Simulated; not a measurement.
# Strain and field gradients in Ge₃N₄

Cell: a COD entry, whose atoms a relaxation with PBE at fixed cell left in place.

```
Ge N
1.0
     0.00000    4.15455    4.15455
     4.15455    0.00000    4.15455
     4.15455    4.15455    0.00000
Ge N
6 8
Direct
  0.12500 0.12500 0.12500
  0.62500 0.12500 0.12500
  0.12500 0.12500 0.62500
  0.12500 0.62500 0.12500
  0.50000 0.50000 0.50000
  0.75000 0.75000 0.75000
  0.88320 0.88320 0.88320
  0.89960 0.36680 0.36680
  0.88320 0.88320 0.35040
  0.36680 0.89960 0.36680
  0.35040 0.88320 0.88320
  0.36680 0.36680 0.36680
  0.88320 0.35040 0.88320
  0.36680 0.36680 0.89960
```

Atoms are numbered from 1 in the order listed; like atoms form one site, named after its first atom.

All values are calculated (DFT, PBE, plane waves and PAW, scalar-relativistic, 420 eV cutoff, Γ-centred 6×6×6 k-points, Fermi–Dirac smearing 0.02 eV), not measured.

The cell is stretched along z (the third Cartesian axis of the run's cell), x and y held, and the ions relax again each time.

| strain along z (%) | Ge1: V along z (10²¹ V/m²) | Ge5: V along z (10²¹ V/m²) | N: V along z (10²¹ V/m²) |
| --- | --- | --- | --- |
| -3 | -2.63 | 1.26 | -0.08 |
| -2 | -1.78 | 0.81 | -0.04 |
| -1 | ? | ? | ? |
| 0 | 0.00 | 0.00 | 0.00 |
| +1 | 0.96 | -0.32 | 0.00 |
| +2 | 1.93 | -0.62 | 0.02 |
| +3 | 2.91 | -0.91 | 0.01 |

Q: Estimate the row at -1 % from the others.

A: Ge1: -0.90; Ge5: 0.39; N: -0.02. Worked for Ge1: a straight line through the other 6 rows has a slope of 0.923 × 10²¹ V/m² per per cent of strain and gives -0.85 at -1 %, against -0.90 from the run, so the response is nearly linear here. Worked for Ge5: a straight line through the other 6 rows has a slope of -0.364 × 10²¹ V/m² per per cent of strain and gives 0.46 at -1 %, against 0.39 from the run; over all rows the step per per cent runs from -0.45 at the compressed end to -0.29 at the stretched end, so the response isn't a straight line. For ⁷³Ge that is 1.7 MHz of C_Q per per cent. Without strain Ge5 sits on a cubic site without a gradient, so the whole gradient comes from the strain.

Cost: 7 timed runs behind this (inputs of 14 atoms) needed 2.7 to 5.8 s of wall time each (median 5.5 s), on 4 threads of AMD EPYC 9R45 (Zen 5). Launch command: `dft run input.yaml --threads 4 --pin off --max-ram 8192MiB --backend cpu --events-out ev --progress --plain --runs-dir out`. The hosts were shared with other jobs. The program was a development build.
